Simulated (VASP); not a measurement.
# VH2 (Fm-3m) in VASP: a series of runs

Runs on VH2. Level: PBEsol. Tasks: single point.

All numbers are computed with VASP 6.6.1; they aren't measurements. Logs are shortened: lines on timing, memory, paths and dates and some standing lists are left out, and cuts for length are marked.

**1. The crystal as given**

It takes space group Fm-3m (No. 225, cubic). The conventional cell has a = 4.271 Å, b = 4.271 Å, c = 4.271 Å, α = 90.00°, β = 90.00°, γ = 90.00°. Around V (site symmetry m-3m) lie 8 H at 1.85 Å. Around H (site symmetry -43m) lie 4 V at 1.85 Å.

**2. Single point, PBEsol, collinear spin, ferromagnetic start**

INCAR reads:

```
PREC     = Accurate       # precision mode
ENCUT    = 400            # plane-wave cutoff, eV
EDIFF    = 1E-5           # SCF threshold, eV
ISMEAR   = 0              # smearing method
SIGMA    = 0.05           # smearing width, eV
LREAL    = F              # projectors in reciprocal space
LASPH    = T              # aspherical terms in the spheres
NELM     = 100            # most SCF steps
ALGO     = Normal         # electronic algorithm
ISIF     = 2              # what is computed and relaxed
LWAVE    = F              # write WAVECAR
LCHARG   = F              # write CHGCAR
ISPIN    = 2              # spin polarisation
MAGMOM   = 2 0 0          # initial moments
LORBIT   = 11             # projections on sites
LMAXMIX  = 4              # l up to which the mixer works
GGA      = PS             # functional
NBANDS   = 18             # bands
ADDGRID  = F
```

KPOINTS reads:

```
Automatic mesh
0
Gamma
  4 4 4
```

POSCAR reads:

```
VH2
1.0
    0.0000000000      2.1355000000      2.1355000000
    2.1355000000      0.0000000000      2.1355000000
    2.1355000000      2.1355000000      0.0000000000
V H
1 2
Direct
    0.0000000000      0.0000000000      0.0000000000
    0.7500000000      0.7500000000      0.7500000000
    0.2500000000      0.2500000000      0.2500000000
```

Potentials or basis: VASP PAW PBE potentials, release 64 (V_sv, H).

On the command line:

```console
$ cat potpaw_PBE.64/V_sv/POTCAR potpaw_PBE.64/H/POTCAR > POTCAR
$ mpirun -np 1 vasp_std > vasp.out
```

OUTCAR:

```text
PREC = Accurate
   ENCUT = 400
   EDIFF = 1E-5
   ISMEAR = 0
   LREAL = F
   LASPH = T
   NELM = 100
   ISIF = 2
   ISPIN = 2
   LORBIT = 11
   GGA = PS

 Found      8 irreducible k-points:

 Following reciprocal coordinates:
            Coordinates               Weight
  0.000000  0.000000  0.000000      1.000000
  0.250000  0.000000  0.000000      8.000000
  0.500000  0.000000  0.000000      4.000000
  0.250000  0.250000  0.000000      6.000000
  0.500000  0.250000  0.000000     24.000000
 -0.250000  0.250000  0.000000     12.000000
   k-points           NKPTS =      8   k-points in BZ     NKDIM =      8   number of bands    NBANDS=     18
   number of dos      NEDOS =    301   number of ions     NIONS =      3
   total plane-waves  NPLWV =   8000
   dimension x,y,z NGX =    20 NGY =   20 NGZ =   20
   dimension x,y,z NGXF=    40 NGYF=   40 NGZF=   40
   ions per type =               1   2
   NGX,Y,Z   is equivalent  to a cutoff of  11.01, 11.01, 11.01 a.u.
   NGXF,Y,Z  is equivalent  to a cutoff of  22.02, 22.02, 22.02 a.u.
 SYSTEM =  unknown system
   PREC   = accura    normal or accurate (medium, high low for compatibility)
   ISTART =      0    job   : 0-new  1-cont  2-samecut
   ICHARG =      2    charge: 1-file 2-atom 10-const
   ISPIN  =      2    spin polarized calculation?
   LNONCOLLINEAR =      F non collinear calculations
   LSORBIT =      F    spin-orbit coupling
   LASPH  =      T    aspherical Exc in radial PAW
   ENCUT  =  400.0 eV  29.40 Ry    5.42 a.u.   4.92  4.92  4.92*2*pi/ulx,y,z
   NELM   =    100;   NELMIN=  2; NELMDL= -5     # of ELM steps
   EDIFF  = 0.1E-04   stopping-criterion for ELM
   LREAL  =      F    real-space projection
   EDIFFG = 0.1E-03   stopping-criterion for IOM
   NSW    =      0    number of steps for IOM
   IBRION =     -1    ionic relax: 0-MD 1-quasi-New 2-CG
   NFREE  =      0    steps in history (QN), initial steepest desc. (CG)
   ISIF   =      2    stress and relaxation
   ISYM   =      2    0-nonsym 1-usesym 2-fastsym
   POTIM  = 0.5000    time-step for ionic-motion
   TEBEG  =    0.0;   TEEND  =   0.0 temperature during run
   PSTRESS=    0.0 pullay stress
   NELECT =      15.0000    total number of electrons
   NUPDOWN=      -1.0000    fix difference up-down
   EMIN   =  10.00;   EMAX   =-10.00  energy-range for DOS
   EFERMI =   0.00;   METHOD = LEGACY
   ISMEAR =     0;   SIGMA  =   0.05  broadening in eV -4-tet -1-fermi 0-gaus
   EFERMI_NEDOS =   21; number of points for ismear=-14 and -15
   IALGO  =     38    algorithm
   IMIX   =      4    mixing-type and parameters
     AMIX     =   0.40;   BMIX     =  1.00
     AMIX_MAG =   1.60;   BMIX_MAG =  1.00
  volume/ion in A,a.u.               =       6.49        43.81
  Fermi-wavevector in a.u.,A,eV,Ry     =   1.500591  2.835706 30.637237  2.251773
  Thomas-Fermi vector in A             =   2.612072
   LORBIT       =     11    0 simple, 1 ext, 2 COOP (PROOUT), +10 PAW based schemes
   GGA     = PS    functional components
   LHFCALC =     F    Hartree Fock is set to
   AEXX    =    0.0000 exact exchange contribution
   IVDW    =     0    specifies the selected vdW correction
   LEPSILON=     F    determine dielectric tensor
   LRPA    =     F    only Hartree local field effects (RPA)
 spin polarized calculation
 Gauss-broadening in eV      SIGMA  =   0.05
  energy-cutoff  :      400.00
  volume of cell :       19.48
 maximum number of plane-waves:       363
   NGX =  9   NGY =  9   NGZ =  9

 number of electron      15.0000006 magnetization       0.5934342

 Free energy of the ion-electron system (eV)
  ---------------------------------------------------
  ext. energy  EPLUGINS =         0.00000000
  ---------------------------------------------------
  free energy    TOTEN  =       -16.92114755 eV

  energy without entropy =      -16.91589910  energy(sigma->0) =      -16.91852332

 E-fermi :   7.8890     XC(G=0): -12.2815

 val. band max:        7.8814034233   @ k =   0.5000   0.2500   0.0000
 cond. band min:       8.0343117191   @ k =  -0.2500   0.5000   0.2500
 fundamental gap:      0.1529082958
 Fermi energy:         7.8890287091

 spin component 1

 k-point     1 :       0.0000    0.0000    0.0000
  band No.  band energies     occupation
      1     -56.5952      1.00000
      2     -30.4097      1.00000
      3     -30.4097      1.00000
      4     -30.4097      1.00000
      5      -3.4201      1.00000
      6       6.8102      1.00000
[... 10 lines left out ...]
     17      27.0595      0.00000
     18      27.0595      0.00000

 k-point     2 :       0.2500    0.0000    0.0000
  band No.  band energies     occupation
      1     -56.5717      1.00000
      2     -30.5765      1.00000
      3     -30.4315      1.00000
      4     -30.4315      1.00000
      5      -1.9286      1.00000
      6       3.8594      1.00000
[... 10 lines left out ...]
     17      26.6635      0.00000
     18      32.0934      0.00000

 k-point     3 :       0.5000    0.0000    0.0000
  band No.  band energies     occupation
      1     -56.5476      1.00000
      2     -30.7393      1.00000
      3     -30.4524      1.00000
      4     -30.4524      1.00000
      5       0.1374      1.00000
      6       2.3632      1.00000
[... 10 lines left out ...]
     17      25.6767      0.00000
     18      35.4256      0.00000

 k-point     4 :       0.2500    0.2500    0.0000
  band No.  band energies     occupation
      1     -56.5639      1.00000
      2     -30.5751      1.00000
      3     -30.4660      1.00000
      4     -30.4660      1.00000
      5      -1.3692      1.00000
      6       3.2434      1.00000
[... 10 lines left out ...]
     17      30.8246      0.00000
     18      30.8247      0.00000

 k-point     5 :       0.5000    0.2500    0.0000
  band No.  band energies     occupation
      1     -56.5401      1.00000
      2     -30.6853      1.00000
      3     -30.5388      1.00000
      4     -30.4872      1.00000
      5       0.9369      1.00000
      6       2.0720      1.00000
[... 10 lines left out ...]
     17      29.7609      0.00000
     18      32.1786      0.00000

 k-point     6 :      -0.2500    0.2500    0.0000
  band No.  band energies     occupation
      1     -56.5482      1.00000
      2     -30.6455      1.00000
      3     -30.5471      1.00000
      4     -30.4536      1.00000
      5       0.0301      1.00000
      6       2.5478      1.00000
[... 10 lines left out ...]
     17      32.0835      0.00000
     18      33.3501      0.00000

 [... further k-points ...]

 spin component 2

 k-point     1 :       0.0000    0.0000    0.0000
  band No.  band energies     occupation
      1     -56.0463      1.00000
      2     -29.8645      1.00000
      3     -29.8645      1.00000
      4     -29.8645      1.00000
      5      -3.3012      1.00000
      6       7.2294      1.00000
[... 10 lines left out ...]
     17      27.2999      0.00000
     18      27.2999      0.00000

 k-point     2 :       0.2500    0.0000    0.0000
  band No.  band energies     occupation
      1     -56.0224      1.00000
      2     -30.0353      1.00000
      3     -29.8867      1.00000
      4     -29.8867      1.00000
      5      -1.8102      1.00000
      6       4.0599      1.00000
[... 10 lines left out ...]
     17      26.8637      0.00000
     18      32.3775      0.00000

 k-point     3 :       0.5000    0.0000    0.0000
  band No.  band energies     occupation
      1     -55.9979      1.00000
      2     -30.2017      1.00000
      3     -29.9079      1.00000
      4     -29.9079      1.00000
      5       0.2917      1.00000
      6       2.4525      1.00000
[... 10 lines left out ...]
     17      25.9292      0.00000
     18      35.5390      0.00000

 k-point     4 :       0.2500    0.2500    0.0000
  band No.  band energies     occupation
      1     -56.0144      1.00000
      2     -30.0340      1.00000
      3     -29.9218      1.00000
      4     -29.9218      1.00000
      5      -1.2533      1.00000
      6       3.4545      1.00000
[... 10 lines left out ...]
     17      30.9669      0.00000
     18      30.9670      0.00000

 k-point     5 :       0.5000    0.2500    0.0000
  band No.  band energies     occupation
      1     -55.9903      1.00000
      2     -30.1465      1.00000
      3     -29.9964      1.00000
      4     -29.9434      1.00000
      5       1.0694      1.00000
      6       2.2235      1.00000
[... 10 lines left out ...]
     17      29.9611      0.00000
     18      32.3621      0.00000

 k-point     6 :      -0.2500    0.2500    0.0000
  band No.  band energies     occupation
      1     -55.9985      1.00000
      2     -30.1058      1.00000
      3     -30.0048      1.00000
      4     -29.9092      1.00000
      5       0.1514      1.00000
      6       2.7152      1.00000
[... 10 lines left out ...]
     17      32.3714      0.00000
     18      33.5445      0.00000

 [... further k-points ...]

------------------------ aborting loop because EDIFF is reached ----------------------------------------

  FORCE on cell =-STRESS in cart. coord.  units (eV):
  Direction    XX          YY          ZZ          XY          YZ          ZX
  --------------------------------------------------------------------------------------
  -------------------------------------------------------------------------------------
  Total       -1.4946795     -1.4946795     -1.4946795      0.0000000      0.0000000     -0.0000000
  in kB     -122.9503984   -122.9503984   -122.9503984      0.0000000      0.0000000     -0.0000000
  external PRESSURE =    -122.9503984 kB  Pullay stress =       0.0000000 kB

 VOLUME and BASIS-vectors are now :
 -----------------------------------------------------------------------------
  energy-cutoff  :      400.00
  volume of cell :       19.48
      direct lattice vectors                 reciprocal lattice vectors
     0.000000000  2.135500000  2.135500000    -0.234137204  0.234137204  0.234137204
     2.135500000  0.000000000  2.135500000     0.234137204 -0.234137204  0.234137204
     2.135500000  2.135500000  0.000000000     0.234137204  0.234137204 -0.234137204

 POSITION                                       TOTAL-FORCE (eV/Angst)
 -----------------------------------------------------------------------------------
      0.00000      0.00000      0.00000         0.000000      0.000000     -0.000000
      3.20325      3.20325      3.20325         0.000000     -0.000000      0.000000
      1.06775      1.06775      1.06775        -0.000000      0.000000     -0.000000
 -----------------------------------------------------------------------------------
    total drift:                               -0.000000     -0.000000      0.000000

  FREE ENERGIE OF THE ION-ELECTRON SYSTEM (eV)
  ---------------------------------------------------
  free  energy   TOTEN  =       -16.9211475490 eV

  energy  without entropy=      -16.9158990979  energy(sigma->0) =      -16.91852332

 total charge

# of ion       s       p       d       tot
------------------------------------------
    1        2.209   6.218   3.162  11.589
    2        0.563   0.024   0.000   0.587
    3        0.563   0.024   0.000   0.587
--------------------------------------------------
tot          3.335   6.267   3.162  12.764

 magnetization (x)

# of ion       s       p       d       tot
------------------------------------------
    1        0.002   0.005   0.549   0.556
    2       -0.008   0.003   0.000  -0.005
    3       -0.008   0.003   0.000  -0.005
--------------------------------------------------
tot         -0.014   0.010   0.549   0.546
```

Run time: 3.1 s. Hardware: 1 thread of AMD EPYC 9R45 (Zen 5), shared host; peak memory 0.1 GiB.

These settings aren't checked as converged: the numbers below hold their error.

Results:

```
Free energy                                           : -16.9211 eV
Pressure                                              : -12.3 GPa
Band gap on the k mesh                                : none (metal or under the smearing width)
Net moment                                            : 0.59 μB per cell
Site moments                                          : V +0.56; H -0.01 μB
Valence electrons inside the program's atomic spheres : V 11.59; H 0.59
```

Caveat: the k mesh is coarse (spacing up to 0.64 Å⁻¹), so the values aren't converged; the PAW data sets were made with another functional, which shifts forces and pressure a little.

**3. Single point, PBEsol, collinear spin, ferromagnetic start**

INCAR is that of step 2.

KPOINTS is that of step 2.

POSCAR reads:

```
VH2
1.0
    0.0000000000      2.1355000000      2.1355000000
    2.1355000000      0.0000000000      2.1355000000
    2.1355000000      2.1355000000      0.0000000000
V H
1 2
Direct
    0.0461010000     -0.0262600000     -0.0131470000
    0.7548850000      0.7642400000      0.7593950000
    0.2340980000      0.2684520000      0.2434820000
```

Potentials or basis: VASP PAW PBE potentials, release 64 (V_sv, H).

On the command line:

```console
$ cat potpaw_PBE.64/V_sv/POTCAR potpaw_PBE.64/H/POTCAR > POTCAR
$ mpirun -np 1 vasp_std > vasp.out
```

It took 7.4 s on 1 thread of AMD EPYC 9R45 (Zen 5), shared host; peak memory 0.11 GiB.

These settings aren't checked as converged: the numbers below hold their error.

What came out:

```yaml
Free_energy: -16.8297 eV
Pressure: -10.7 GPa
Largest_force: 1.168 eV/Å
Band_gap_on_the_k_mesh: none (metal or under the smearing width)
Net_moment: 0.59 μB per cell
Site_moments: V +0.56; H -0.01 μB
Valence_electrons_inside_the_program's_atomic_spheres: V 11.60; H 0.59
```

Caveat: the k mesh is coarse (spacing up to 0.64 Å⁻¹), so the values aren't converged; the PAW data sets were made with another functional, which shifts forces and pressure a little.

**4. Single point, PBEsol, collinear spin, ferromagnetic start**

Changes to INCAR since step 3:

```diff
@@ -2,3 +2,3 @@
 ENCUT    = 400            # plane-wave cutoff, eV
-EDIFF    = 1E-5           # SCF threshold, eV
+EDIFF    = 1E-6           # SCF threshold, eV
 ISMEAR   = 0              # smearing method
@@ -18,2 +18,2 @@
 NBANDS   = 18             # bands
-ADDGRID  = F
+ADDGRID  = T
```

KPOINTS is that of step 3.

POSCAR reads:

```
VH2
1.0
    0.0000000000      2.1355000000      2.1355000000
    2.1355000000      0.0000000000      2.1355000000
    2.1355000000      2.1355000000      0.0000000000
V H
1 2
Direct
    0.0000000000      0.0000000000      0.0000000000
    0.7500000000      0.7500000000      0.7500000000
    0.2500000000      0.2500000000      0.2500000000
```

On the command line:

```console
$ cat potpaw_PBE.64/V_sv/POTCAR potpaw_PBE.64/H/POTCAR > POTCAR
$ mpirun -np 1 vasp_std > vasp.out
```

Wall time 4.1 s (1 thread of AMD EPYC 9R45 (Zen 5), shared host); peak memory 0.13 GiB.

These settings aren't checked as converged: the numbers below hold their error.

Results:

```
Free energy                                           : -16.9211 eV
Pressure                                              : -12.3 GPa
Band gap on the k mesh                                : none (metal or under the smearing width)
Net moment                                            : 0.59 μB per cell
Site moments                                          : V +0.56; H -0.01 μB
Valence electrons inside the program's atomic spheres : V 11.59; H 0.59
```

Caveat: the k mesh is coarse (spacing up to 0.64 Å⁻¹), so the values aren't converged; the PAW data sets were made with another functional, which shifts forces and pressure a little.

**5. Single point, PBEsol, collinear spin, ferromagnetic start**

INCAR is that of step 4.

KPOINTS is that of step 4.

POSCAR reads:

```
VH2
1.0
    0.0000000000      2.1355000000      2.1355000000
    2.1355000000      0.0000000000      2.1355000000
    2.1355000000      2.1355000000      0.0000000000
V H
1 2
Direct
    0.0461010000     -0.0262600000     -0.0131470000
    0.7548850000      0.7642400000      0.7593950000
    0.2340980000      0.2684520000      0.2434820000
```

On the command line:

```console
$ cat potpaw_PBE.64/V_sv/POTCAR potpaw_PBE.64/H/POTCAR > POTCAR
$ mpirun -np 1 vasp_std > vasp.out
```

Wall time 9.7 s (1 thread of AMD EPYC 9R45 (Zen 5), shared host); peak memory 0.14 GiB.

The run converged, but some of its settings lie outside the range that counts as converged, so its numbers aren't taken as properties of the crystal.

Results:

```
Free energy                                           : -16.8297 eV
Pressure                                              : -10.6 GPa
Largest force                                         : 1.168 eV/Å
Band gap on the k mesh                                : none (metal or under the smearing width)
Net moment                                            : 0.59 μB per cell
Site moments                                          : V +0.56; H -0.01 μB
Valence electrons inside the program's atomic spheres : V 11.60; H 0.59
```

Caveat: the k mesh is coarse (spacing up to 0.64 Å⁻¹), so the values aren't converged; the PAW data sets were made with another functional, which shifts forces and pressure a little.

**6. For comparison**

An earlier run on the cell as given: functional PBE; potentials or basis VASP PAW PBE potentials, release 64 (V_sv, H); cutoff 520 eV; k mesh 11 × 11 × 11; occupations fermi-dirac, width 0.05 eV; collinear spin, ferromagnetic start; starting moments [2.0, 0.0, 0.0] μB.

* Pressure: -6.8 GPa
* Band gap on the k mesh: none (metal or under the smearing width)
* Net moment: 0.00 μB per cell
* Valence electrons inside the program's atomic spheres: V 11.57; H 0.60
